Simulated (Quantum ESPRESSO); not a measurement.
Runs of Quantum ESPRESSO 7.5 on BeSe. It takes space group F-43m (No. 216, cubic). Conventional cell: a = 5.070 Å, b = 5.070 Å, c = 5.070 Å, α = 90.00°, β = 90.00°, γ = 90.00°. Se (site symmetry -43m) has 4 Be at 2.20 Å as nearest neighbours. Around Be (site symmetry -43m) lie 4 Se at 2.20 Å. 

```csv
cell,gap on the mesh (eV)
volume scaled by 1.08,2.56
volume scaled by 0.96,(a)
as given,2.39
volume scaled by 0.92,2.18
volume scaled by 1.04,(b)
volume scaled by 0.88,2.06
```

Alike in all rows: task single point; level PBEsol; potentials or basis PseudoDojo 0.4.1 SR PBEsol standard; no spin polarisation; k mesh 4 × 4 × 4; cutoff (eV) 1197; smearing fixed; the mesh is coarse, so values aren't converged.

Question: Estimate the missing entries.

Answer: (a) 2.29; (b) 2.48.

Caveats: all runs use coarse meshes.

A k mesh can miss the band edges, and the runs leave out spin-orbit coupling on Se.

Timing: 6 timed runs behind this (PBEsol single point; inputs of 2 atoms) took 39 to 77 s of wall time each (median 58 s), on one thread of Arm Neoverse V2 or Intel Xeon 6975P-C (Granite Rapids). The hosts were shared with other jobs.
